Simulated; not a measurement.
## MgS: from pressures at one cell to lattice constants

Space group Fm-3m (No. 225). a = 5.203 Å, b = 5.203 Å, c = 5.203 Å, α = 90.00°, β = 90.00°, γ = 90.00°
```json
{"atom": "Mg", "site": "4a", "symmetry": "m-3m", "x": "0.0000", "y": "0.0000", "z": "0.0000"}
{"atom": "S", "site": "4b", "symmetry": "m-3m", "x": "0.5000", "y": "0.0000", "z": "0.0000"}
```

The runs use the primitive cell with vectors (0.000, 2.602, 2.602), (2.602, 0.000, 2.602), (2.602, 2.602, 0.000) Å, to which the k mesh refers.

The cell is COD entry 9008672, as deposited and not checked against the literature; nothing was relaxed.

All-electron LAPW, scalar-relativistic.

Sampling and basis: a Γ-centred 10×10×10 k mesh, Fermi–Dirac smearing of 0.03 eV, basis error target 0.25 meV/atom, no spin polarisation.

With PBE, a Birch–Murnaghan fit over five volumes gives V0 = 17.88 Å³/atom, B0 = 73.9 GPa and B0′ = 4.07. At the listed cell (17.61 Å³/atom) the functionals give these pressures:

| functional | P (GPa) |
| --- | --- |
| PBE | 1.15 |
| LDA | -3.26 |
| PBEsol | -0.96 |
| r²SCAN | -0.04 |

Taking the stiffness at this cell, B = B0 + B0′P = 78.6 GPa, to hold for all functionals, estimate each one's zero-pressure volume for this shape.

Murnaghan's form from the cell, V0 = V (1 − B0′P/B)^(−1/B0′), gives LDA 16.95, PBEsol 17.40, r²SCAN 17.60 Å³/atom, against 17.88 for PBE; in length, LDA -1.8 %, PBEsol -0.9 %, r²SCAN -0.5 % from PBE. Each functional's own stiffness differs, by 20 to 30 % at times, and the shifts of volume are uncertain by as much.

A second LDA run at V/V(cell) = 0.96 gives -0.16 GPa. Use both LDA points to improve its estimate.

The mean modulus over that step is −ΔP/Δln V = 76 GPa. A Murnaghan curve with the same B0′ through both points has B0 = 83 GPa and V0 = 16.87 Å³/atom, which replaces the first estimate of 16.95.

A second r²SCAN run at V/V(cell) = 1.04 gives -2.93 GPa. Use both r²SCAN points to improve its estimate.

The mean modulus over that step is −ΔP/Δln V = 74 GPa. A Murnaghan curve with the same B0′ through both points has B0 = 80 GPa and V0 = 17.60 Å³/atom, which confirms the first estimate of 17.60.

Cost: 10 timed runs behind this (inputs of 2 atoms) took 3.8 to 9.8 s of wall time each (median 5.7 s), on one thread of Arm Neoverse V1 (where recorded). Launch command of the longest: `dft run input.yaml --threads 1 --pin off --max-ram 2048MiB --backend cpu --events-out ev --progress --plain --runs-dir out`. Some hosts were shared with other jobs. The program was a development build.
